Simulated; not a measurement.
SrZn2As2: a run of the program with trial settings.

```yaml
crystal:
  lattice:
    - [4.2158774965, 0.0, 0.0]
    - [-2.1079387482, 3.6510570112, 0.0]
    - [0.0, 0.0, 7.27099062]
  atoms:
    - { symbol: Sr, position: [0.72, 0.524, 0.629] }
    - { symbol: Zn, position: [1.3866666667, 0.8573333333, 1.00031616] }
    - { symbol: Zn, position: [1.0533333333, 1.1906666667, 1.25768384] }
    - { symbol: As, position: [1.3866666667, 0.8573333333, 1.35689612] }
    - { symbol: As, position: [1.0533333333, 1.1906666667, 0.90110388] }
basis:
  ecutwfc: 180
  ecutrho_ratio: 2
kpoints:
  mp_grid: { grid: [6, 6, 2] }
hamiltonian:
  xc: pbe
  dispersion: none
scf:
  occupations: { method: gaussian, width: 0.1 }
  n_extra_bands: 12
  eigensolver: { kind: davidson }
  max_iter: 70
output:
  forces: true
  stress: true
  eigenvalues: true
```

Command:

```bash
dft run input.yaml --threads 1 --pin off --max-ram 1331MiB --backend cpu --events-out ev --progress --plain --runs-dir out
```

Output, shortened (HF is the Harris–Foulkes energy, dr2 the density residual in eV):

```text
Warning: basis.ecutwfc = 180 eV is below the records' recommended 420 eV, and the density's cutoff is lower with it unless basis.ecutrho_ratio is high enough to keep the records' density cutoff: compare with a run at a higher cutoff
Warning: basis.ecutrho_ratio = 2 (ecutrho = 360 eV) is below the records' recommended 1680 eV
scf.n_extra_bands = 12 over 32 filled bands (N_el = 64.0): the run solves 44 bands
Pseudopotential: Sr, paw, valence charge 10, recommended cutoff 420 eV (normal)
Pseudopotential: Zn, paw, valence charge 12, recommended cutoff 420 eV (normal)
Pseudopotential: As, paw, valence charge 15, recommended cutoff 420 eV (normal)
Crystal: 5 atoms, lattice volume = 111.918 Å³
Basis set: ecut = 180 eV, 597 PW (Γ), exchange–correlation on 32×32×60 points (8 copies of the dense FFT grid, shifted against one another)
Bands: 44, of which v1, the nominal top of the filled ones, is band 32 counted from 1 (31 counted from 0)
Symmetry: 12 space group operations
Space group: P-3m1 (ITA 164), of the structure as read, at distance tolerance 4.8e-5 Å
k-points: 14 of 72
Initial density: superposition of atomic densities, corrected by the library's trained network
SCF iter   1: HF=-19871.855455 eV  Δρ=8.19e-2  dr2=3.51e0
SCF iter   2: HF=-19862.097751 eV  Δρ=2.08e-2  dr2=5.45e-1
SCF iter   3: HF=-19861.653512 eV  Δρ=1.49e-2  dr2=2.11e-1
SCF iter   4: HF=-19861.619316 eV  Δρ=4.28e-3  dr2=3.09e-2
   ...
SCF iter   8: HF=-19861.612579 eV  Δρ=3.14e-5  dr2=1.16e-6
SCF iter   9: HF=-19861.612579 eV  Δρ=1.11e-5  dr2=1.58e-7
SCF iter  10: F=-19861.612579 eV  HF=-19861.612579 eV  Δρ=1.16e-6  dr2=1.74e-9
the search or the solves at the SCF's close seem to have found levels that the self-consistency loop had missed (the run counts 1). By its estimate they hold under 1e-12 electrons; where the run keeps them, the occupations were computed again with them
SCF 1 converged in 10 iterations: F = -19861.612579 eV  dr2 = 1.74e-9
  Residual-converged pass: ⟨swp⟩=2.1  max |occ|·‖R‖ = 6.3e-6 eV (tolerance 6.7e-6 eV) dr2=1.77e-9  dr2_onsite=7.75e-11  max |Δocc| = 1.6e-13
SCF converged after 10 iterations
Free energy (F): -19861.612579 eV
E sigma→0 (E₀):  -19861.612572 eV
Entropy (-TS):   -0.000015 eV (-0.003 meV/atom)
Fermi energy:    9.234901 eV
--- Forces (eV/Å), atoms counted from 1 ---
  atom   1  Sr     0.00000000     0.00000000     0.00000000
  atom   2  Zn     0.00000000     0.00000000    -0.62146090
  atom   3  Zn    -0.00000000    -0.00000000     0.62146090
  atom   4  As     0.00000000    -0.00000000     0.04831672
  atom   5  As    -0.00000000     0.00000000    -0.04831672
--- Stress (GPa, compression-positive) ---
       30.522027      -0.000000       0.000000
       -0.000000      30.522027      -0.000000
        0.000000      -0.000000      31.308364
  P = ⅓ Tr σ = 30.7841 GPa (307.841 kbar)
```

These settings were drawn at random to show what each does; none of the numbers is a converged property of the crystal.

Timing: of two timed runs behind this (PBE single point; inputs of 5 atoms), the shorter took 12 s of wall time and the longer 14 s, on one thread (processor not recorded). The program was a development build.
